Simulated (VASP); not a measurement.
Crystal: Al15SbN16 (a cell with a defect).

```
Sb Al N
1.0
     6.22600    0.00000    0.00000
    -3.11300    5.39187    0.00000
     0.00000    0.00000    9.96200
Sb Al N
1 15 16
Direct
  0.16667 0.33333 0.00847
  0.16667 0.33333 0.47582
  0.16851 0.83425 0.99600
  0.16292 0.83146 0.50236
  0.66575 0.33149 0.99600
  0.66854 0.33708 0.50236
  0.66575 0.83425 0.99600
  0.66854 0.83146 0.50236
  0.33748 0.16252 0.26177
  0.33291 0.16709 0.73361
  0.33748 0.67495 0.26177
  0.33291 0.66582 0.73361
  0.82505 0.16252 0.26177
  0.83418 0.16709 0.73361
  0.83333 0.66667 0.24592
  0.83333 0.66667 0.75022
  0.16667 0.33333 0.26595
  0.16667 0.33333 0.68053
  0.17033 0.83516 0.18746
  0.15971 0.82985 0.68950
  0.66484 0.32967 0.18746
  0.67015 0.34029 0.68950
  0.66484 0.83516 0.18746
  0.67015 0.82985 0.68950
  0.34129 0.15871 0.45060
  0.34325 0.15675 0.92382
  0.34129 0.68258 0.45060
  0.34325 0.68651 0.92382
  0.81742 0.15871 0.45060
  0.81349 0.15675 0.92382
  0.83333 0.66667 0.43579
  0.83333 0.66667 0.94195
```

Base run:

```yaml
Program: VASP 6.6.1
Functional: PBE
Potentials_or_basis: VASP PAW PBE potentials, release 64 (Sb, Al, N)
Cutoff: 520 eV
k_mesh: 4 × 4 × 2
Occupations: fermi-dirac, width 0.01 eV
Spin: no spin polarisation
```

Its results: band gap on the k mesh 1.72 eV, indirect (least direct gap 1.81 eV); pressure 11.1 GPa; largest force 0.128 eV/Å.

Question: The run is repeated on the same cell with these changes: functional from PBE to r2SCAN; further incar settings from LREAL = Auto; ALGO = Fast; EDIFF = 1e-06; NBANDS = 87 to LREAL = Auto; ALGO = Normal; EDIFF = 1e-08; NBANDS = 87. What comes out?

Answer: Band gap on the k mesh 2.00 eV, indirect (least direct gap 2.08 eV); pressure 6.5 GPa; largest force 0.288 eV/Å.

Caveats: spin-orbit coupling is left out, which moves the levels of the heavy elements; the PAW data sets were made with another functional, which shifts forces and pressure a little (some runs).

A k mesh can miss the band edges.

Not every run made on this cell is shown here.

Run times: of two timed runs behind this (inputs of 32 atoms), the shorter took 9.9 min of wall time and the longer 45 min, on one MPI rank of AMD EPYC 7R43 (Zen 3). For example: PBE single point, 9.9 min. Launch command: `mpirun -np 1 vasp_std > vasp.out`. The hosts were shared, so the times are rough.
